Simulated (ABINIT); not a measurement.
# Zn (Im-3m) in ABINIT: a series of runs

One crystal, Zn, is run at these levels: LDA, PBEsol, r2SCAN; tasks: equation of state.

All numbers are computed with ABINIT 10.8.3 (patched build); they aren't measurements. Logs are shortened: lines on timing, memory, paths and dates and some standing lists are left out, and cuts for length are marked. The log counts tension as positive stress, the text compression.

**1. Starting point**

It takes space group Im-3m (No. 229, cubic). The conventional cell has a = 3.138 Å, b = 3.138 Å, c = 3.138 Å, α = 90.00°, β = 90.00°, γ = 90.00°. Zn (site symmetry m-3m) has 8 Zn at 2.72 Å as nearest neighbours.

This isn't the form of Zn at room conditions, which is hcp.

**2. Equation of state, LDA**

File run.abi:

```
ndtset 7
getwfk -1
scalecart1 3*0.9795861087
scalecart2 3*0.9864848297
scalecart3 3*0.9932883884
scalecart4 3*1.0000000000
scalecart5 3*1.0066227096
scalecart6 3*1.0131594038
scalecart7 3*1.0196128224

pp_dirpath "./"
pseudos "Zn.LDA_PW-JTH.xml"

acell 5.1356176097 5.1356176097 5.1356176097
rprim
    -0.5773502692     0.5773502692     0.5773502692
     0.5773502692    -0.5773502692     0.5773502692
     0.5773502692     0.5773502692    -0.5773502692
ntypat 1
znucl 30
natom 1
typat 1
xred
     0.0000000000     0.0000000000     0.0000000000

ecut 22.0
pawecutdg 44.0

kptopt 1
ngkpt 12 12 12
nshiftk 1
shiftk 0.0 0.0 0.0

ixc 7

nband 10
occopt 3
tsmear 0.00183747

nstep 100
tolvrs 1.0e-9

iomode 3
prtwf 1
prtden 0
prteig 0
prtebands 0
```

Potentials or basis: JTH PAW LDA v2.0.

On the command line:

```console
$ abinit run.abi > log 2>&1
```

run.abo:

```text
.Version 10.8.3 of ABINIT
 DATASET    1 : space group Im -3 m (#229); Bravais cI (body-center cubic)
================================================================================
 Values of the parameters that define the memory need for DATASET  1.
     intxc =       0    ionmov =       0      iscf =      17    lmnmax =      18
     lnmax =       6     mgfft =      24  mpssoang =       3    mqgrid =    3001
     natom =       1  nloc_mem =       2    nspden =       1   nspinor =       1
    nsppol =       1      nsym =      48    n1xccc =       1    ntypat =       1
    occopt =       3   xclevel =       1
       mpw =         491          nfft =       13824          nkpt =          72
 PAW method is used; the additional fine FFT grid is defined by:
   mgfftf=        32    nfftf =     32768
================================================================================
================================================================================
[... 71 lines left out ...]
 DATASET    7 : space group Im -3 m (#229); Bravais cI (body-center cubic)
================================================================================
 Values of the parameters that define the memory need for DATASET  7.
     intxc =       0    ionmov =       0      iscf =      17    lmnmax =      18
     lnmax =       6     mgfft =      24  mpssoang =       3    mqgrid =    3001
     natom =       1  nloc_mem =       2    nspden =       1   nspinor =       1
    nsppol =       1      nsym =      48    n1xccc =       1    ntypat =       1
    occopt =       3   xclevel =       1
       mpw =         567          nfft =       13824          nkpt =          72
 PAW method is used; the additional fine FFT grid is defined by:
   mgfftf=        32    nfftf =     32768
================================================================================
================================================================================

--------------------------------------------------------------------------------
------------- Echo of variables that govern the present computation ------------
--------------------------------------------------------------------------------
 -outvars: echo values of preprocessed input variables --------
            acell      5.1356176097E+00  5.1356176097E+00  5.1356176097E+00 Bohr
              amu      6.53900000E+01
             ecut      2.20000000E+01 Hartree
           getwfk          -1
                       outvar_i_n : Printing only first  50 k-points.
              ixc           7
           jdtset        1    2    3    4    5    6    7
                       outvar_i_n : Printing only first  50 k-points.
         kptrlatt       12    0    0      0   12    0      0    0   12
          kptrlen1     6.03693560E+01
          kptrlen2     6.07945064E+01
          kptrlen3     6.12137921E+01
          kptrlen4     6.16274113E+01
          kptrlen5     6.20355518E+01
          kptrlen6     6.24383913E+01
          kptrlen7     6.28360988E+01
            natom           1
            nband          10
           ndtset           7
            ngfft          24      24      24
          ngfftdg          32      32      32
             nkpt          72
            nstep         100
             nsym          48
           ntypat           1
                       prtocc : prtvol=0, do not print more k-points.
           occopt           3
        pawecutdg      4.40000000E+01 Hartree
           prtden           0
        prtebands           0
           prteig           0
            rprim1    -5.6556430356E-01  5.6556430356E-01  5.6556430356E-01
                       5.6556430356E-01 -5.6556430356E-01  5.6556430356E-01
                       5.6556430356E-01  5.6556430356E-01 -5.6556430356E-01
            rprim2    -5.6954728199E-01  5.6954728199E-01  5.6954728199E-01
                       5.6954728199E-01 -5.6954728199E-01  5.6954728199E-01
                       5.6954728199E-01  5.6954728199E-01 -5.6954728199E-01
            rprim3    -5.7347531844E-01  5.7347531844E-01  5.7347531844E-01
                       5.7347531844E-01 -5.7347531844E-01  5.7347531844E-01
                       5.7347531844E-01  5.7347531844E-01 -5.7347531844E-01
            rprim4    -5.7735026920E-01  5.7735026920E-01  5.7735026920E-01
                       5.7735026920E-01 -5.7735026920E-01  5.7735026920E-01
                       5.7735026920E-01  5.7735026920E-01 -5.7735026920E-01
            rprim5    -5.8117389237E-01  5.8117389237E-01  5.8117389237E-01
                       5.8117389237E-01 -5.8117389237E-01  5.8117389237E-01
                       5.8117389237E-01  5.8117389237E-01 -5.8117389237E-01
            rprim6    -5.8494785453E-01  5.8494785453E-01  5.8494785453E-01
                       5.8494785453E-01 -5.8494785453E-01  5.8494785453E-01
                       5.8494785453E-01  5.8494785453E-01 -5.8494785453E-01
            rprim7    -5.8867373749E-01  5.8867373749E-01  5.8867373749E-01
                       5.8867373749E-01 -5.8867373749E-01  5.8867373749E-01
                       5.8867373749E-01  5.8867373749E-01 -5.8867373749E-01
          spgroup         229
           tolvrs      1.00000000E-09
           tsmear      1.83747000E-03 Hartree
            typat      1
           useylm           1
                       outvars : Printing only first  50 k-points.
            znucl       30.00000

================================================================================

 chkinp: Checking input parameters for consistency, jdtset=   1.

 chkinp: Checking input parameters for consistency, jdtset=   2.
[... 35 lines left out ...]
 getcut: wavevector=  0.0000  0.0000  0.0000  ngfft=  24  24  24
         ecut(hartree)=     22.000   => boxcut(ratio)=   2.25943

 getcut : COMMENT -
  Note that boxcut > 2.2 ; recall that boxcut=Gcut(box)/Gcut(sphere) = 2
  is sufficient for exact treatment of convolution.
  Such a large boxcut is a waste : you could raise ecut
  e.g. ecut=   28.077708 Hartrees makes boxcut=2

 Fine grid specifications (used for densities):

 getcut: wavevector=  0.0000  0.0000  0.0000  ngfft=  32  32  32
         ecut(hartree)=     44.000   => boxcut(ratio)=   2.13229

--- Pseudopotential description ------------------------------------------------
- pspini: atom type   1  psp file is ./Zn.LDA_PW-JTH.xml
 Pseudopotential format is: paw10
 basis_size (lnmax)=  6 (lmn_size= 18), orbitals=   0   0   1   1   2   2
 Spheres core radius: rc_sph= 2.30769763
 Shapefunction is SIN type: shapef(r)=[sin(pi*r/rshp)/(pi*r/rshp)]**2
 Radius for shape functions =  1.80965103
 Compensation charge density is not taken into account in XC energy/potential

   8.80814475E+01                                ecore*ucvol(ha*bohr**3)
--------------------------------------------------------------------------------

================================================================================

--- !BeginCycle
iteration_state: {dtset: 1, }
solver: {iscf: 17, nstep: 100, nline: 4, wfoptalg: 10, }
tolerances: {tolvrs: 1.00E-09, }
...
[... 172 lines left out ...]
 getcut: wavevector=  0.0000  0.0000  0.0000  ngfft=  24  24  24
         ecut(hartree)=     22.000   => boxcut(ratio)=   2.24363

 getcut : COMMENT -
  Note that boxcut > 2.2 ; recall that boxcut=Gcut(box)/Gcut(sphere) = 2
  is sufficient for exact treatment of convolution.
  Such a large boxcut is a waste : you could raise ecut
  e.g. ecut=   27.686373 Hartrees makes boxcut=2

 Fine grid specifications (used for densities):

 getcut: wavevector=  0.0000  0.0000  0.0000  ngfft=  32  32  32
         ecut(hartree)=     44.000   => boxcut(ratio)=   2.11738
--------------------------------------------------------------------------------
[... 179 lines left out ...]
 getcut: wavevector=  0.0000  0.0000  0.0000  ngfft=  24  24  24
         ecut(hartree)=     22.000   => boxcut(ratio)=   2.22826

 getcut : COMMENT -
  Note that boxcut > 2.2 ; recall that boxcut=Gcut(box)/Gcut(sphere) = 2
  is sufficient for exact treatment of convolution.
  Such a large boxcut is a waste : you could raise ecut
  e.g. ecut=   27.308394 Hartrees makes boxcut=2

 Fine grid specifications (used for densities):

 getcut: wavevector=  0.0000  0.0000  0.0000  ngfft=  32  32  32
         ecut(hartree)=     44.000   => boxcut(ratio)=   2.10288
--------------------------------------------------------------------------------
[... 175 lines left out ...]
 getcut: wavevector=  0.0000  0.0000  0.0000  ngfft=  24  24  24
         ecut(hartree)=     22.000   => boxcut(ratio)=   2.21331

 getcut : COMMENT -
  Note that boxcut > 2.2 ; recall that boxcut=Gcut(box)/Gcut(sphere) = 2
  is sufficient for exact treatment of convolution.
  Such a large boxcut is a waste : you could raise ecut
  e.g. ecut=   26.943058 Hartrees makes boxcut=2

 Fine grid specifications (used for densities):

 getcut: wavevector=  0.0000  0.0000  0.0000  ngfft=  32  32  32
         ecut(hartree)=     44.000   => boxcut(ratio)=   2.08876
--------------------------------------------------------------------------------
[... 708 lines left out ...]
-Cartesian components of stress tensor (GPa)         [Pressure= -1.0725E+01 GPa]
- sigma(1 1)=  1.07250469E+01  sigma(3 2)=  0.00000000E+00
- sigma(2 2)=  1.07250469E+01  sigma(3 1)=  0.00000000E+00
- sigma(3 3)=  1.07250469E+01  sigma(2 1)=  0.00000000E+00

== END DATASET(S) ==============================================================
================================================================================

 -outvars: echo values of variables after computation  --------
            acell      5.1356176097E+00  5.1356176097E+00  5.1356176097E+00 Bohr
           etotal1    -6.4517109651E+01
           etotal2    -6.4516697883E+01
           etotal3    -6.4516208406E+01
           etotal4    -6.4515652931E+01
           etotal5    -6.4515036410E+01
           etotal6    -6.4514363226E+01
           etotal7    -6.4513646100E+01
            fcart1    -0.0000000000E+00 -0.0000000000E+00 -0.0000000000E+00
            fcart2    -0.0000000000E+00 -0.0000000000E+00 -0.0000000000E+00
            fcart3    -0.0000000000E+00 -0.0000000000E+00 -0.0000000000E+00
            fcart4    -0.0000000000E+00 -0.0000000000E+00 -0.0000000000E+00
            fcart5    -0.0000000000E+00 -0.0000000000E+00 -0.0000000000E+00
            fcart6    -0.0000000000E+00 -0.0000000000E+00 -0.0000000000E+00
            fcart7    -0.0000000000E+00 -0.0000000000E+00 -0.0000000000E+00
            rprim1    -5.6556430356E-01  5.6556430356E-01  5.6556430356E-01
                       5.6556430356E-01 -5.6556430356E-01  5.6556430356E-01
                       5.6556430356E-01  5.6556430356E-01 -5.6556430356E-01
[... 17 lines left out ...]
                       5.8867373749E-01  5.8867373749E-01 -5.8867373749E-01
           strten1     1.8746795619E-04  1.8746795619E-04  1.8746795619E-04
                       0.0000000000E+00  0.0000000000E+00  0.0000000000E+00
           strten2     2.2898199221E-04  2.2898199221E-04  2.2898199221E-04
                       0.0000000000E+00  0.0000000000E+00  0.0000000000E+00
           strten3     2.6305421585E-04  2.6305421585E-04  2.6305421585E-04
                       0.0000000000E+00  0.0000000000E+00  0.0000000000E+00
           strten4     2.9249121007E-04  2.9249121007E-04  2.9249121007E-04
                       0.0000000000E+00  0.0000000000E+00  0.0000000000E+00
           strten5     3.2084734927E-04  3.2084734927E-04  3.2084734927E-04
                       0.0000000000E+00  0.0000000000E+00  0.0000000000E+00
           strten6     3.4572423376E-04  3.4572423376E-04  3.4572423376E-04
                       0.0000000000E+00  0.0000000000E+00  0.0000000000E+00
           strten7     3.6453693407E-04  3.6453693407E-04  3.6453693407E-04
                       0.0000000000E+00  0.0000000000E+00  0.0000000000E+00
 Calculation completed.
```

Wall time 2 min (1 thread of Arm Neoverse V1, shared host); peak memory 0.11 GiB.

What came out:

```yaml
Equilibrium_volume: "13.44 Å³/atom (rough: see the caveat)"
Bulk_modulus: 79 GPa (rough)
```

Energy against volume, from the lowest point:
| volume (Å³/atom) | energy (meV/atom) |
| --- | --- |
| 14.524 | 0.00 |
| 14.833 | 11.20 |
| 15.142 | 24.52 |
| 15.451 | 39.64 |
| 15.760 | 56.42 |
| 16.069 | 74.73 |
| 16.378 | 94.25 |

Caveat: pressures at fixed basis lie under the slope of the energies; the minimum lies near or beyond the end of the volumes run.

(Part 1 of 2 ends here.)
